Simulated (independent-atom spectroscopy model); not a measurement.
Electron backscattering and penetration of Y₃Pd₄

Material: Y₃Pd₄, density 7.961 g/cm³ (from a DFT-relaxed cell). Monte Carlo simulation with 6000 electron tracks, free-atom Dirac elastic cross sections and the Joy-Luo stopping power; no straggling, secondaries or channelling.

Beam tilt 30° from the normal.

```
beam (keV)  backscatter coefficient  mean exit energy / beam energy  depth holding 99 % of tracks (nm)  median deposition depth (nm)  radius holding 90 % of exits (nm)
         5                     0.41                            0.73                                130                            37                                 71
        25                     0.42                            0.74                               1600                           480                                930
        50                     0.43                            0.74                               5200                          1500                               2900
```

Run: 2.8 s of CPU time on 1 thread of Intel(R) Xeon(R) Processor @ 2.60GHz (shared host), peak memory 0.87 GiB.
